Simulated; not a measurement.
# YOF (R-3m): the equilibrium volume

At what volume is YOF (R-3m) free of pressure?

Computed with an electronic-structure code (DFT PBE, scalar-relativistic, plane waves, PAW, unless a step's input says otherwise).

3 further runs of the same task are left out: 3 set aside as unsound or not needed.

## 1. The structure to begin with

The structure is trigonal, space group R-3m (No. 166). The conventional cell has a = 3.796 Å, b = 3.796 Å, c = 18.890 Å, α = 90.00°, β = 90.00°, γ = 120.00°. Around Y (site symmetry 3m) lie 4 O at 2.26 to 2.27 Å and 4 F at 2.42 to 2.43 Å. Around O (site symmetry 3m) lie 4 Y at 2.26 to 2.27 Å. F (site symmetry 3m) has 4 Y at 2.42 to 2.43 Å as nearest neighbours.

Structure file:

```cif
data_structure
_symmetry_space_group_name_H-M 'P 1'
_symmetry_Int_Tables_number 1
_cell_length_a 6.6671
_cell_length_b 6.6671
_cell_length_c 6.6671
_cell_angle_alpha 33.077
_cell_angle_beta 33.077
_cell_angle_gamma 33.077
_cell_volume 78.56
loop_
_atom_site_label
_atom_site_type_symbol
_atom_site_fract_x
_atom_site_fract_y
_atom_site_fract_z
_atom_site_occupancy
Y1 Y 0.74157 0.74157 0.74157 1
Y2 Y 0.25843 0.25843 0.25843 1
O1 O 0.62117 0.62117 0.62117 1
O2 O 0.37883 0.37883 0.37883 1
F1 F 0.13052 0.13052 0.13052 1
F2 F 0.86948 0.86948 0.86948 1
```

## 2. The first run (PBE, 6×6×6 mesh)

Input file input.yaml:

```yaml
crystal:
  lattice:
    - [1.8978527173, 1.0957257772, 6.2966314643]
    - [-1.8978527173, 1.0957257772, 6.2966314643]
    - [0.0, -2.1914515544, 6.2966314643]
  atoms:
    - { symbol: "Y", position: [0.74157135, 0.74157135, 0.74157135] }
    - { symbol: "Y", position: [0.25842865, 0.25842865, 0.25842865] }
    - { symbol: O, position: [0.62116735, 0.62116735, 0.62116735] }
    - { symbol: O, position: [0.37883265, 0.37883265, 0.37883265] }
    - { symbol: F, position: [0.13052214, 0.13052214, 0.13052214] }
    - { symbol: F, position: [0.86947786, 0.86947786, 0.86947786] }
basis:
  ecutwfc: 420
kpoints:
  mp_grid: { grid: [6, 6, 6] }
hamiltonian:
  xc: pbe
scf:
  occupations: { method: gaussian, width: 0.1 }
output:
  forces: true
  stress: true
  eigenvalues: true
```

On the command line:

```console
> dft run input.yaml --threads 8 --pin off --max-ram 14336MiB --backend cpu --events-out ev --progress --plain --runs-dir out
```

Log:

```text
Warning: RAYON_NUM_THREADS=8 ignored (pool sized by the plan → 8); use --threads N
basis.fft_grid_basis auto: the FFT boxes are laid along the combinations [[1, 0, -1], [0, 1, -1], [0, 0, 1]] of the cell's own vectors, 3.796, 3.796 and 6.667 Å long. The dense box has 27×27×45 points. Along the cell's own vectors, as sized, it would have 45×45×45, 2.78 times as many. Of the 12 symmetry operations that the crystal satisfies within crystal.symmetry.tolerance (time reversal apart; of a slab, those that keep its plane) the dense box along the cell's own vectors carries 12, and the one as laid loses 8 of those. basis.fft_grid_basis: typed keeps the cell's own vectors: state it where this run's energies or levels are differenced outside the engine with another run's, or held beside a run that keeps those vectors.
Engine: dft, aarch64-unknown-linux-gnu
Pseudopotentials: kind: paw
Pseudopotential: Y, paw, valence charge 11, recommended cutoff 420 eV (normal), Y.paw
Pseudopotential: O, paw, valence charge 6, recommended cutoff 420 eV (normal), O.paw
Pseudopotential: F, paw, valence charge 7, recommended cutoff 420 eV (normal), F.paw
Functional definition: PBE
  parameter kappa = 0.804
  parameter beta = 0.06672455060314922
  exchange = pbe_x(kappa = kappa, mu = beta*pi^2/3)
  correlation = pbe_c(beta = beta)
Crystal: 6 atoms, lattice volume = 78.564 Å³
Basis set: ecut = 420 eV, 1533 PW (Γ), FFT grids on a1−a3, a2−a3, a3, exchange–correlation on 54×54×90 points (8 copies of the dense FFT grid, shifted against one another)
Bands: 30, of which v1, the nominal top of the filled ones, is band 24 counted from 1 (23 counted from 0)
Symmetry: 12 space group operations
Space group: R-3m (ITA 166), of the structure as read, at distance tolerance 4.3e-5 Å
k-points: 32 of 216
Non-local potential: Y, projectors of the file, l = 0: 3, l = 1: 2, l = 2: 2, l = 3: 1
Non-local potential: O, projectors of the file, l = 0: 2, l = 1: 2, l = 2: 1
Non-local potential: F, projectors of the file, l = 0: 2, l = 1: 2, l = 2: 1
PAW form: soft (Blöchl's): semilocal exchange-correlation on the pseudo side does not see the compensation charge
PAW one-centre angular grid: Y, 590 points (default); XC on 64 Gauss nodes
PAW one-centre angular grid: O, 110 points (default); XC on 64 Gauss nodes
PAW one-centre angular grid: F, 110 points (default); XC on 64 Gauss nodes
Initial density: superposition of atomic densities (neutral atoms: chi_scale 0, normalization atom), corrected by the library's trained network
Initial wavefunctions: pseudopotential atomic-orbital guess
Functional: x = pbe(κ = 0.804, μ = 0.2195149727645171), c = pbe(β = 0.06672455060314922)
SCF iter   1: F=—  HF=-10461.656584 eV  |F-HF|=—  |Δ(HF+E_count)|=         —  Δρ=1.47e-3  dr2=1.61e-3  ethr=1.77e-3  ⟨swp⟩=4.6  Hψ=3867  notcnv=0
preconditioner: auto → Resta (q_TF=auto, 2.513 Å⁻¹)  ε∞=3.7  [insulator: Δε(μ)=5.035 eV  Ē_g=17.003 eV  σ=0.100 eV  W_gap=1.00  n_scr=22 (ndim 8)  ℏωp=27.8 eV  f_vac=0.057  D(μ)=0.00/eV (n_scr^D=0)  ε∞_Penn≈3.7]
SCF iter   2: F=—  HF=-10461.655920 eV  |F-HF|=—  |Δ(HF+E_count)|=   6.64e-4  Δρ=8.73e-4  dr2=3.51e-4  ethr=3.35e-6  ⟨swp⟩=2.1  Hψ=1949  notcnv=0
SCF iter   3: F=—  HF=-10461.656123 eV  |F-HF|=—  |Δ(HF+E_count)|=   2.03e-4  Δρ=3.22e-4  dr2=1.05e-4  ethr=7.31e-7  ⟨swp⟩=2.8  Hψ=1723  notcnv=0
automatic band count: iteration 3 solves 29 bands in place of 30: the levels show a gap, and the empty bands left out lie too high to hold charge; the band table lists the bands solved (type scf.n_extra_bands for more)
SCF iter   4: F=—  HF=-10461.656164 eV  |F-HF|=—  |Δ(HF+E_count)|=   4.13e-5  Δρ=8.80e-5  dr2=3.53e-6  ethr=2.20e-7  ⟨swp⟩=2.2  Hψ=1511  notcnv=0
SCF iter   5: F=—  HF=-10461.655882 eV  |F-HF|=—  |Δ(HF+E_count)|=   2.82e-4  Δρ=5.22e-5  dr2=1.52e-6  ethr=7.36e-9  ⟨swp⟩=2.0  Hψ=1691  notcnv=0
SCF iter   6: F=-10461.655882 eV  HF=-10461.655882 eV  |F-HF|=6.25e-8  |Δ(HF+E_count)|=   6.67e-8  Δρ=1.19e-5  dr2=9.97e-8  ethr=2.08e-10  ⟨swp⟩=4.2  Hψ=4155  notcnv=0
SCF 1 converged in 6 iterations: F = -10461.655882 eV  dr2 = 9.97e-8
SCF converged after 6 iterations
Free energy (F): -10461.655882 eV
Harris-Foulkes:  -10461.655882 eV  (|F-HF|=6.25e-8)
Internal energy: -10461.655882 eV  (E = F + TS)
E sigma→0 (E₀):  -10461.655882 eV
Fermi energy:    10.793291 eV
--- Per-component energies (eV) ---
  E_band       = -205.162706
  E_kinetic    = 1381.033337
  E_local      = -2731.742712  (includes V_loc(G=0)·N_el)
  E_nonlocal   = 341.544776
  E_hartree    = 956.437126
  E_xc         = -659.596994
  E_vxc        = -798.583931  (∫ρ·V_xc dr)
  E_paw        = -6368.184084  (= ΣΔE_a)
  E_vpaw       = -310.299578  (= ΣTr[D̂ρ^β])
  E_aug_tail   = 0.009086  (compensation charges beyond the density's cutoff)
  E_ewald      = -3381.156416
  E_smearing   = -0.000000  (= −TS)
  E_closure    = -0.000000  (closes the sum)
  Σ components = -10461.655882   (vs F -10461.655882, Δ=0.00e0)
--- Forces (eV/Å), atoms counted from 1 ---
  atom   1  Y      0.00000000     0.00000000    -0.11638408
  atom   2  Y      0.00000000    -0.00000000     0.11638408
  atom   3  O      0.00000000     0.00000000     0.02579261
  atom   4  O      0.00000000    -0.00000000    -0.02579261
  atom   5  F     -0.00000000     0.00000000    -0.01671165
  atom   6  F     -0.00000000     0.00000000     0.01671165
  max |Σ_I F_I| component: 1.04e-17 eV/Å
--- Stress (GPa, compression-positive) ---
        3.080150       0.000000       0.000000
        0.000000       3.080150       0.000000
        0.000000       0.000000       3.226827
  P = ⅓ Tr σ = 3.1290 GPa (31.290 kbar)
--- Band table (eV; the first three rows and the last of 32) ---
  k-point 0: bands = ["-31.4103", "-31.3494", "-14.4261", "-13.4573", "-11.5792", "-11.3456", "-11.3456", "-11.2639", "-11.2561", "-11.2561", "-6.9773", "-6.7728", "3.7526", "3.8712", "3.8712", "4.7339", "4.7339", "4.8385", "6.5769", "6.7911", "6.7911", "7.3303", "7.3303", "8.1515", "13.9198", "14.5170", "14.5170", "15.1302", "15.1302"]
  k-point 1: bands = ["-31.3977", "-31.3445", "-14.3930", "-13.5852", "-11.8885", "-11.4396", "-11.3698", "-11.2824", "-11.2726", "-11.0160", "-6.8149", "-6.6766", "3.7527", "3.9178", "4.0266", "4.6745", "4.8688", "4.9189", "6.5409", "6.7223", "6.8524", "7.2312", "7.4657", "8.0702", "14.3971", "14.5964", "14.6873", "14.7419", "15.3394"]
  k-point 2: bands = ["-31.3696", "-31.3374", "-14.3177", "-13.8477", "-12.1177", "-11.7269", "-11.4174", "-11.3346", "-11.2187", "-10.8982", "-6.5019", "-6.4581", "3.7610", "3.9856", "4.0032", "4.8003", "4.9937", "5.2666", "6.1450", "6.6413", "7.0705", "7.5059", "7.7724", "7.9811", "14.0673", "14.7457", "14.8391", "15.5905", "15.6779"]
  k-point 31: bands = ["-31.3980", "-31.3619", "-14.3948", "-13.4530", "-11.9614", "-11.3285", "-11.3285", "-11.2737", "-11.2737", "-10.8442", "-7.0015", "-6.8634", "3.9941", "3.9941", "4.0237", "4.6186", "4.6186", "4.9509", "6.3400", "6.8910", "6.8910", "7.1583", "7.1583", "7.7843", "14.5225", "14.5225", "14.5856", "15.2798", "15.2798"]
```

Run time: 0.73 s. Hardware: 8 threads of Arm Neoverse V1, shared host; peak memory 0.47 GiB.

In short: volume 13.094 Å³/atom, pressure 3.13 GPa, mesh gap 5.02 eV.

(Continued in part 2 of 2.)
